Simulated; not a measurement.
**Mechanical response of CaS (Fm-3m)**

```yaml
crystal:
  lattice:
    - [0.00000, 2.84788, 2.84788]
    - [2.84788, 0.00000, 2.84788]
    - [2.84788, 2.84788, 0.00000]
  atoms:
    - { symbol: Ca, position: [0.00000, 0.00000, 0.00000] }
    - { symbol: S, position: [0.50000, 0.50000, 0.50000] }
```

Conventional cell: a = 5.696 Å, b = 5.696 Å, c = 5.696 Å, α = 90.00°, β = 90.00°, γ = 90.00°. Ca (atom 1) has 6 S at 2.85 Å as nearest neighbours. Around S (atom 2) lie 6 Ca at 2.85 Å.

Level of theory, where no other is named: r²SCAN, all-electron LAPW, scalar-relativistic. k mesh 8×8×8, fixed occupations, basis error target 1 meV/atom. The cell was relaxed by PAW under this functional. This phase needn't be the one found at ambient conditions.

The cell is cubic and carries a residual pressure of 0.00 GPa at this level. Each strain component that symmetry leaves independent is applied at ±0.008, the ions relax wherever a strain frees them, and the stress (tension positive, GPa) is read. Shears are engineering strains, γ = 2ε.

```csv
strain,size,σxx,σyy,σzz,σyz,σxz,σxy
xx,-0.008,-1.1441,-0.1901,-0.1901,0.0000,0.0000,0.0000
xx,+0.008,1.0411,0.1919,0.1919,0.0000,0.0000,0.0000
yz,-0.008,0.0050,0.0019,0.0019,-0.2909,0.0000,0.0000
yz,+0.008,0.0050,0.0019,0.0019,0.2909,0.0000,0.0000
```

A central difference gives one constant, for example C11 ≈ (1.0411 − (-1.1441))/(0.016) = 136.6 GPa; the program then imposes the crystal's symmetry on the whole matrix.

(1) What are the independent elastic constants?

(2) Do they meet the Born conditions?

(3) What moduli does a random aggregate of grains have?

(4) With the density of 2.593 g/cm³, how fast does sound travel, and what Debye temperature follows?

(5) How far do the constants move if PAW replaces LAPW in the same cell?

## Answers

(1) C11 = 136.6, C12 = 23.9, C44 = 36.4 GPa.

(2) C11 − C12 = 112.7, C11 + 2C12 = 184.3 and C44 = 36.4 GPa must all be positive, so the crystal is elastically stable; that says nothing yet of its phonons.

(3) B = (C11 + 2C12)/3 = 61.4 GPa. G_V = (C11 − C12 + 3C44)/5 = 44.4 and G_R = 5(C11 − C12)C44/(4C44 + 3(C11 − C12)) = 42.4, so G_H = 43.4 GPa. Then E = 9BG/(3B + G) = 105.3 GPa, ν = (3B − 2G)/(6B + 2G) = 0.214 and B/G = 1.42, on the brittle side of Pugh's 1.75 (a rule of thumb, made for metals; it doesn't predict ductility here).

(4) 

```
direction  slow (m/s)  middle (m/s)  fast (m/s)
    [100]        3745          3745        7257
    [110]        3745          4662        6705
    [111]        4377          4377        6511
```

The mean of v⁻³ over directions and branches gives v_m = 4501 m/s and θ_D = (ħ/k_B) v_m (6π²n)^(1/3) = 471 K, n being atoms per volume. Young's modulus spans 91 to 129 GPa over directions, and the universal anisotropy index is 0.23.

(5) 

| constant | LAPW (GPa) | PAW (GPa) | difference |
| --- | --- | --- | --- |
| C11 | 136.6 | 136.4 | -0.2 |
| C12 | 23.9 | 23.9 | 0.0 |
| C44 | 36.4 | 36.2 | -0.2 |

Caveats: the frozen-core PAW files of the compared runs were fitted under PBE, their cores solved anew for this functional.

Timing: of two timed runs behind this (r2SCAN elastic-constant; inputs of 2 atoms), the shorter took 23 s of wall time and the longer 42 s, on one thread of Arm Neoverse V2. Launch command: `dft run input.yaml --threads 1 --pin off --max-ram 2560MiB --backend cpu --events-out ev --progress --plain --runs-dir out`. The hosts were shared, and the program was a development build.
